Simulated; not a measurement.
The system is LaP.

```
La P
1.0
     0.00000    3.01250    3.01250
     3.01250    0.00000    3.01250
     3.01250    3.01250    0.00000
La P
1 1
Direct
  0.00000 0.00000 0.00000
  0.50000 0.50000 0.50000
```

```yaml
Program: an electronic-structure code
Task: relaxation of cell and atoms
Functional: PBEsol
Potentials_or_basis: all-electron LAPW, scalar-relativistic
Basis_error_allowed: 0.001 eV/atom
k_mesh: 8 × 8 × 8
Occupations: fermi-dirac, width 0.05 eV
Spin: no spin polarisation
```

At the start: volume 27.34 Å³/atom.

Q: Where does the relaxation end?

A: Over 4 steps the energy falls by 3.3 meV/atom and the volume is 26.72 Å³/atom (-2.3 %); space group Fm-3m (No. 225, to 0.05 Å).

Step by step:
| step | energy change (eV) | largest force (eV/Å) | volume (Å³) |
| --- | --- | --- | --- |
| 1 | 0.0000 | 0.0000 | 54.68 |
| 2 | -0.0066 | 0.0000 | 53.48 |
| 3 | -0.0066 | 0.0000 | 53.44 |
| 4 | -0.0066 | 0.0000 | 53.44 |

Final structure:
```xyz
2
Lattice="0.0000 2.9896 2.9896 2.9896 0.0000 2.9896 2.9896 2.9896 0.0000" Properties=species:S:1:pos:R:3 pbc="T T T"
La    0.0000    0.0000    0.0000
P     2.9896    2.9896    2.9896
```

Timing: the PBEsol cell relaxation behind this (2 atoms in its input) took 7.4 s of wall time on 2 threads of Arm Neoverse V2, with a peak memory of 0.27 GiB. The command was `dft run input.yaml --threads 2 --pin off --max-ram 6144MiB --backend cpu --events-out ev --progress --plain --runs-dir out`. The host was shared, so the time is rough. The program was a development build.
